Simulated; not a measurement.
Computed with an electronic-structure code, DFT PBE, scalar-relativistic, plane waves, PAW. All cells share a 420 eV cutoff and Γ-centred k meshes spaced at most about 0.3 Å⁻¹ (about 0.25 or finer for metals, 2π included). No spin polarisation.

Temperature and zero-point effects are left out.

Two relaxed structures of ZrAu₂:

A.

```xyz
3
Lattice="4.8278 0.0000 0.0000 0.0000 4.8278 0.0000 0.0000 0.0000 3.0921" Properties=species:S:1:pos:R:3 pbc="T T T"
Zr    0.0000    0.0000    0.0000
Au    0.0000    2.4139    1.5460
Au    2.4139    0.0000    1.5460
```

B.

```xyz
3
Lattice="-1.7976 1.7976 4.4258 1.7976 -1.7976 4.4258 1.7976 1.7976 -4.4258" Properties=species:S:1:pos:R:3 pbc="T T T"
Zr    0.0000    0.0000    0.0000
Au    0.0000    0.0000    5.9128
Au    0.0000    0.0000    2.9389
```

Task: Which would you expect to be lower, and how large is the difference?

Result: B is lower, by 0.49 eV/atom. A has space group P4/mmm (No. 123), 24.0 Å³/atom and no gap on its mesh; B has space group I4/mmm (No. 139), 19.1 Å³/atom and no gap. Counting all near atoms (those within 1.25 times the shortest distance at each site; a plus sign parts nearer from farther groups), A has Zr 10, Au 6+4 and B has Zr 10+4, Au 10+4. The denser one is the lower, and pressure would at first widen the difference. Origin: A, invented; B, reached from a Materials Project cell.

Spin–orbit coupling, which can matter for Au, is left out. Cells relaxed within their symmetry can be saddle points.
